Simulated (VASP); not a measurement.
Wanted: the native input for a VASP 6.6.1 run.

```yaml
Task: relaxation of cell and atoms
Functional: optPBE-vdW
Potentials_or_basis: VASP PAW PBE potentials, release 64 (Sc_sv, S)
Cutoff: 600 eV
k_mesh: 9 × 9 × 9
Occupations: fermi-dirac, width 0.05 eV
Spin: no spin polarisation
Further_INCAR_settings: ALGO = Normal; EDIFF = 1e-07; IBRION = 2; EDIFFG = -0.005; NSW = 60; ISIF = 3
```

The structure of ScS lies in POSCAR:

```
ScS
1.0
    0.0000000000      2.5830000000      2.5830000000
    2.5830000000      0.0000000000      2.5830000000
    2.5830000000      2.5830000000      0.0000000000
Sc S
1 1
Direct
    0.5000000000      0.5000000000      0.5000000000
    0.0000000000      0.0000000000      0.0000000000
```

One way to write it, as run:

INCAR

```
AGGAC = 0.0 ; ALGO = Normal
EDIFF = 1E-7 ; EDIFFG = -0.005
ENCUT = 600 ; GGA = OR
IBRION = 2 ; ISIF = 3
ISMEAR = -1 ; LASPH = True
LCHARG = False ; LREAL = False
LUSE_VDW = True ; LWAVE = False
NELM = 80 ; NSW = 60
PREC = Accurate ; SIGMA = 0.05
```

KPOINTS

```
k-points
0
Gamma
  9 9 9
```

Potentials or basis: VASP PAW PBE potentials, release 64 (Sc_sv, S).

Command:

```console
$ cat potpaw_PBE.64/Sc_sv/POTCAR potpaw_PBE.64/S/POTCAR > POTCAR
$ mpirun -np 1 vasp_std > vasp.out
```

It gave:

| Item | Value |
| --- | --- |
| Relaxed volume | 17.99 Å³/atom |
| Relaxed cell | a = 3.705 Å, b = 3.705 Å, c = 3.705 Å, α = 60.00°, β = 60.00°, γ = 60.00° |
| Space group after relaxing (to 0.05 Å) | Fm-3m (No. 225) |
| Energy gained by relaxing | 10.4 meV/atom |
| Ionic steps | 3 |
| Pressure after relaxing | 0.0 GPa |
| Band gap on the k mesh | none (metal or under the smearing width) |

Caveat: the PAW data sets were made with another functional, which shifts forces and pressure a little.

Run time: 110 s on 1 thread of Intel(R) Xeon(R) Platinum 8559C (Emerald Rapids), with other jobs on the host, peak memory 0.35 GiB.
